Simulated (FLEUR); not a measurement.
## GaS under changes of volume

One of the cells (22.014 Å³/atom); the others are scaled copies at fixed shape and fractional positions:

```
CELL_PARAMETERS angstrom
1.78973 1.03330 7.93568
-1.78973 1.03330 7.93568
0.00000 -2.06660 7.93568
ATOMIC_POSITIONS crystal
Ga 0.05082 0.05082 0.05082
Ga 0.94918 0.94918 0.94918
S 0.76195 0.76195 0.76195
S 0.23805 0.23805 0.23805
```

Measurements of this composition are mostly on another form, of space group No. 194.

| Property | Result |
| --- | --- |
| Program | FLEUR MaX-R8.1 (later development tree) |
| Functional | PBEsol |
| Potentials or basis | all-electron |
| Basis | FLAPW |
| Kmax | 5.27 1/bohr |
| k mesh | 9 × 9 × 9 |
| Occupations | fermi-dirac, width 0.05 eV |
| Spin | no spin polarisation |

| volume (Å³/atom) | energy over the lowest point (meV/atom) | gap on the mesh (eV) |
| --- | --- | --- |
| 21.115 | ? | ? |
| 21.564 | 4.95 | 1.80 |
| 22.014 | 0.43 | 1.74 |
| 22.463 | 0.00 | 1.64 |
| 22.912 | 3.23 | 1.54 |

**Question.** What does the run at 21.115 Å³/atom give?

**Answer.** Energy over the lowest point 14.03 meV/atom; gap on the mesh 1.78 eV.

Worked out: A Birch-Murnaghan fit of order 2 (a polynomial in V^(-2/3)) to the other rows has its minimum at 22.29 Å³/atom with B0 = V·E''(V) = 68 GPa at fixed shape and positions, which overstates the stiffness. It gives 13.96 meV/atom at 21.115 Å³/atom, against the run's 14.03. A parabola through the other rows of the gap, of slope -1.59 eV per unit of ln V there, extrapolates to 1.85 eV, against the run's 1.78.

Energies are extrapolated to zero smearing.

Caveats: an odd mesh through Γ misses points on the zone boundary, where band edges often lie. Spin-orbit coupling on Ga is left out.

Time and hardware: 5 timed runs behind this (PBEsol equation of state; inputs of 4 atoms) took 9 to 15 min of wall time each (median 14 min), on 4 MPI ranks of Intel Xeon Platinum 8259CL (Skylake/Cascade Lake). Launch command: `inpgen -f crystal.txt -profile fastHighL; mpirun -n 4 fleur_MPI -pe_per_kpt 1`. The hosts were shared with other jobs.
